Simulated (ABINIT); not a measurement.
# InRh (Pm-3m) in ABINIT: convergence with boxcutmin

Aim: find how far boxcutmin must go before the results for InRh settle, at PBE. This setting moves, with any that are tied to it; all else stays.

Program: ABINIT 10.8.3 (patched build). These are calculated values, not measurements. Logs are shortened: lines on timing, memory, paths and dates and some standing lists are left out, and cuts for length are marked. The log counts tension as positive stress, the text compression.

## 1. The structure

Symmetry: Pm-3m, No. 221, cubic system. Conventional cell: a = 3.196 Å, b = 3.196 Å, c = 3.196 Å, α = 90.00°, β = 90.00°, γ = 90.00°. In (site symmetry m-3m) is surrounded by 8 Rh at 2.77 Å. Around Rh (site symmetry m-3m) lie 8 In at 2.77 Å.

## 2. With boxcutmin 1.3

Input file run.abi:

```
pp_dirpath "./"
pseudos "In.upf, Rh.upf"

acell 3.196 3.196 3.196 Angstrom
rprim
     1.0000000000     0.0000000000     0.0000000000
     0.0000000000     1.0000000000     0.0000000000
     0.0000000000     0.0000000000     1.0000000000
ntypat 2
znucl 49 45
natom 2
typat 1 2
xred
     0.5000000000     0.5000000000     0.5000000000
     0.0000000000     0.0000000000     0.0000000000

ecut 1197.300995 eV

kptopt 1
ngkpt 8 8 8
nshiftk 1
shiftk 0.0 0.0 0.0

ixc 11

nband 19
occopt 7
tsmear 0.05 eV

nstep 100
tolvrs 1.0e-10
boxcutmin 1.3

iomode 3
prtwf 0
prtden 0
prteig 0
prtebands 0
enunit 2
```

Potentials or basis: PseudoDojo NC SR PBE v0.4.1 standard.

Launch:

```console
$ abinit run.abi > log 2>&1
```

run.abo:

```text
.Version 10.8.3 of ABINIT
 Symmetries : space group Pm -3 m (#221); Bravais cP (primitive cubic)
================================================================================
 Values of the parameters that define the memory need of the present run
     intxc =       0    ionmov =       0      iscf =       7    lmnmax =       6
     lnmax =       6     mgfft =      24  mpssoang =       3    mqgrid =    3001
     natom =       2  nloc_mem =       1    nspden =       1   nspinor =       1
    nsppol =       1      nsym =      48    n1xccc =    2501    ntypat =       2
    occopt =       7   xclevel =       2
       mpw =        3100          nfft =       13824          nkpt =          35
================================================================================
================================================================================

--------------------------------------------------------------------------------
------------- Echo of variables that govern the present computation ------------
--------------------------------------------------------------------------------
 -outvars: echo values of preprocessed input variables --------
            acell      6.0395646984E+00  6.0395646984E+00  6.0395646984E+00 Bohr
              amu      1.14820000E+02  1.02905500E+02
        boxcutmin      1.30000000E+00
             ecut      4.40000000E+01 Hartree
           enunit           2
              ixc          11
         kptrlatt        8    0    0      0    8    0      0    0    8
          kptrlen      4.83165176E+01
            natom           2
            nband          19
            ngfft          24      24      24
             nkpt          35
            nstep         100
             nsym          48
           ntypat           2
           occopt           7
           prtden           0
        prtebands           0
           prteig           0
[... 154 lines left out ...]
  -0.06537    0.08655    0.34620    0.34620    0.42568    0.42568    0.42568    0.64094
   0.64094    0.64094    0.87535
      occupation numbers for kpt#   1
   2.00000    2.00000    2.00000    2.00000    2.00000    2.00000    2.00000    2.00000
   2.00000    2.00000    2.00000    2.00000    2.00000    2.00000    2.00000    0.00000
   0.00000    0.00000    0.00000
 prteigrs : prtvol=0 or 1, do not print more k-points.

 Fermi (or HOMO) energy (eV) =  12.83787   Average Vxc (eV)= -13.17716
 Eigenvalues (   eV  ) for nkpt=  35  k points:
 kpt#   1, nband= 19, wtk=  0.00195, kpt=  0.0000  0.0000  0.0000 (reduced coord)
 -65.39166  -33.30673  -33.30673  -33.30673   -2.27730   -2.27730   -1.77870   -1.77870
  -1.77870    2.35517    9.42059    9.42059   11.58347   11.58347   11.58347   17.44087
  17.44087   17.44087   23.81949
 prteigrs : prtvol=0 or 1, do not print more k-points.

--- !EnergyTerms
iteration_state     : {dtset: 1, }
comment             : Components of total free energy in Hartree
kinetic             :  8.10997229335320E+01
hartree             :  3.28704354198279E+01
xc                  : -3.90925619730073E+01
Ewald energy        : -1.36925260920902E+02
psp_core            :  6.36145508562885E+00
local_psp           : -1.20276538503622E+02
non_local_psp       : -7.80665103443197E+00
internal            : -1.83769398992974E+02
'-kT*entropy'       : -8.43415589812385E-05
total_energy        : -1.83769483334533E+02
total_energy_eV     : -5.00062239124035E+03
band_energy         : -8.68249969910134E+00
...

 Cartesian components of stress tensor (hartree/bohr^3)
  sigma(1 1)= -2.24458498E-04  sigma(3 2)=  0.00000000E+00
  sigma(2 2)= -2.24458498E-04  sigma(3 1)=  0.00000000E+00
  sigma(3 3)= -2.24458498E-04  sigma(2 1)=  0.00000000E+00

-Cartesian components of stress tensor (GPa)         [Pressure=  6.6038E+00 GPa]
- sigma(1 1)= -6.60379699E+00  sigma(3 2)=  0.00000000E+00
- sigma(2 2)= -6.60379699E+00  sigma(3 1)=  0.00000000E+00
- sigma(3 3)= -6.60379699E+00  sigma(2 1)=  0.00000000E+00

== END DATASET(S) ==============================================================
================================================================================

 -outvars: echo values of variables after computation  --------
            acell      6.0395646984E+00  6.0395646984E+00  6.0395646984E+00 Bohr
           etotal     -1.8376948333E+02
            fcart     -0.0000000000E+00 -0.0000000000E+00 -0.0000000000E+00
                      -0.0000000000E+00 -0.0000000000E+00 -0.0000000000E+00
           strten     -2.2445849759E-04 -2.2445849759E-04 -2.2445849759E-04
                       0.0000000000E+00  0.0000000000E+00  0.0000000000E+00
           xangst      1.5980000000E+00  1.5980000000E+00  1.5980000000E+00
                       0.0000000000E+00  0.0000000000E+00  0.0000000000E+00
             xred      5.0000000000E-01  5.0000000000E-01  5.0000000000E-01
                       0.0000000000E+00  0.0000000000E+00  0.0000000000E+00
 Calculation completed.
```

Run time: 43 s. Hardware: 1 thread of Arm Neoverse V1, shared host; peak memory 0.08 GiB.

Results:

| Item | Value |
| --- | --- |
| Free energy | -5000.6224 eV |
| Pressure | 6.6 GPa |
| Band gap on the k mesh | none (metal or under the smearing width) |
| Valence electrons inside the program's atomic spheres | In 9.91; Rh 14.19 |

## 3. With boxcutmin 1.5

run.abi, as its differences from that of step 2:

```diff
@@ -31,3 +31,3 @@
 tolvrs 1.0e-10
-boxcutmin 1.3
+boxcutmin 1.5
```

Potentials or basis: PseudoDojo NC SR PBE v0.4.1 standard.

Launch:

```console
$ abinit run.abi > log 2>&1
```

Run time: 51 s. Hardware: 1 thread of Arm Neoverse V1, shared host; peak memory 0.09 GiB.

Results (log left out):

```
Free energy                                           : -5000.6220 eV
Pressure                                              : 6.6 GPa
Band gap on the k mesh                                : none (metal or under the smearing width)
Valence electrons inside the program's atomic spheres : In 9.89; Rh 14.16
```

## 4. With boxcutmin 1.7

run.abi, as its differences from that of step 3:

```diff
@@ -31,3 +31,3 @@
 tolvrs 1.0e-10
-boxcutmin 1.5
+boxcutmin 1.7
```

Launch:

```console
$ abinit run.abi > log 2>&1
```

It took 53 s on 1 thread of Arm Neoverse V1, shared host; peak memory 0.09 GiB.

It converged, with:

* Free energy: -5000.6221 eV
* Pressure: 6.6 GPa
* Band gap on the k mesh: none (metal or under the smearing width)
* Valence electrons inside the program's atomic spheres: In 9.90; Rh 14.17

## 5. With boxcutmin 1.85

run.abi, as its differences from that of step 4:

```diff
@@ -31,3 +31,3 @@
 tolvrs 1.0e-10
-boxcutmin 1.7
+boxcutmin 1.85
```

Launch:

```console
$ abinit run.abi > log 2>&1
```

Wall time 61 s (1 thread of Arm Neoverse V1, shared host); peak memory 0.09 GiB.

Results (log left out):

| Property | Result |
| --- | --- |
| Free energy | -5000.6221 eV |
| Pressure | 6.6 GPa |
| Band gap on the k mesh | none (metal or under the smearing width) |
| Valence electrons inside the program's atomic spheres | In 9.92; Rh 14.20 |

## 6. With boxcutmin 2

run.abi, as its differences from that of step 5:

```diff
@@ -31,3 +31,3 @@
 tolvrs 1.0e-10
-boxcutmin 1.85
+boxcutmin 2.0
```

Potentials or basis: PseudoDojo NC SR PBE v0.4.1 standard.

Launch:

```console
$ abinit run.abi > log 2>&1
```

It took 69 s on 1 thread of Arm Neoverse V1, shared host; peak memory 0.1 GiB.

The run converged. Its results:

```
Free energy                                           : -5000.6221 eV
Pressure                                              : 6.6 GPa
Band gap on the k mesh                                : none (metal or under the smearing width)
Valence electrons inside the program's atomic spheres : In 9.92; Rh 14.20
```

## 7. With boxcutmin 2.3

run.abi, as its differences from that of step 6:

```diff
@@ -31,3 +31,3 @@
 tolvrs 1.0e-10
-boxcutmin 2.0
+boxcutmin 2.3
```

Launch:

```console
$ abinit run.abi > log 2>&1
```

It took 86 s on 1 thread of Arm Neoverse V1, shared host; peak memory 0.11 GiB.

It converged, with:

```yaml
Free_energy: -5000.6221 eV
Pressure: 6.6 GPa
Band_gap_on_the_k_mesh: none (metal or under the smearing width)
Valence_electrons_inside_the_program's_atomic_spheres: In 9.90; Rh 14.20
```

## 8. With boxcutmin 2.7

run.abi, as its differences from that of step 7:

```diff
@@ -31,3 +31,3 @@
 tolvrs 1.0e-10
-boxcutmin 2.3
+boxcutmin 2.7
```

Launch:

```console
$ abinit run.abi > log 2>&1
```

It took 1.7 min on 1 thread of Arm Neoverse V1, shared host; peak memory 0.12 GiB.

Results (log left out):

- Free energy: -5000.6221 eV
- Pressure: 6.6 GPa
- Band gap on the k mesh: none (metal or under the smearing width)
- Valence electrons inside the program's atomic spheres: In 9.92; Rh 14.20

## 9. Summary

| boxcutmin | energy less the tightest run, at zero smearing (meV/atom) | SCF cycles | CPU time (s) | peak memory (GiB) |
| --- | --- | --- | --- | --- |
| 1.3 | -0.15 | 11 | 43 | 0.08 |
| 1.5 | 0.05 | 11 | 51 | 0.09 |
| 1.7 | 0.00 | 11 | 53 | 0.09 |
| 1.85 | 0.00 | 11 | 61 | 0.09 |
| 2 | 0.00 | 11 | 69 | 0.1 |
| 2.3 | 0.00 | 11 | 86 | 0.11 |
| 2.7 | 0.00 | 11 | 100 | 0.12 |

Against the tightest run, the energy stays within 1 meV/atom from 1.3 on. The tightest run that finished is the yardstick and may itself not be fully converged.
